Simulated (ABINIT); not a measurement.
Crystal: RbH.

```
Rb H
1.0
     0.00000    3.01850    3.01850
     3.01850    0.00000    3.01850
     3.01850    3.01850    0.00000
Rb H
1 1
Direct
  0.00000 0.00000 0.00000
  0.50000 0.50000 0.50000
```

Base run:

```yaml
Program: ABINIT 10.8.3 (patched build)
Functional: PBEsol
Potentials_or_basis: PseudoDojo NC SR PBEsol v0.4.1 standard
Cutoff: 980 eV
k_mesh: 8 × 8 × 8
Occupations: fermi-dirac, width 0.05 eV
Spin: no spin polarisation
```

Its results: band gap on the k mesh 2.73 eV, direct.

Question: After a change of settings the same cell gave: band gap on the k mesh 5.77 eV, direct. Which change was it?
A. functional from PBEsol to LDA; potentials or basis from PseudoDojo NC SR PBEsol v0.4.1 standard to JTH PAW LDA v2.0; cutoff from 980 eV to 680 eV
B. functional from PBEsol to r2SCAN; potentials or basis from PseudoDojo NC SR PBEsol v0.4.1 standard to JTH PAW PBE v2.0; cutoff from 980 eV to 816 eV
C. functional from PBEsol to TB-mBJ; potentials or basis from PseudoDojo NC SR PBEsol v0.4.1 standard to JTH PAW LDA v2.0; cutoff from 980 eV to 816 eV

Answer: C.

Caveats: the constant c of TB-mBJ comes from the pseudo density here, which moves gaps by up to 0.3 eV between sets of potentials (some runs).

Wall time of the runs with 2 atoms in the input: PBEsol single point, 6.3 s; LDA band structure, 12 s; r2SCAN band structure, 51 s; TB-mBJ band structure, 1.8 min. They ran on 4 MPI ranks of Intel Xeon 6975P-C (Granite Rapids). The times give a sense of scale, and aren't a controlled comparison. The hosts were shared, so the times are rough.
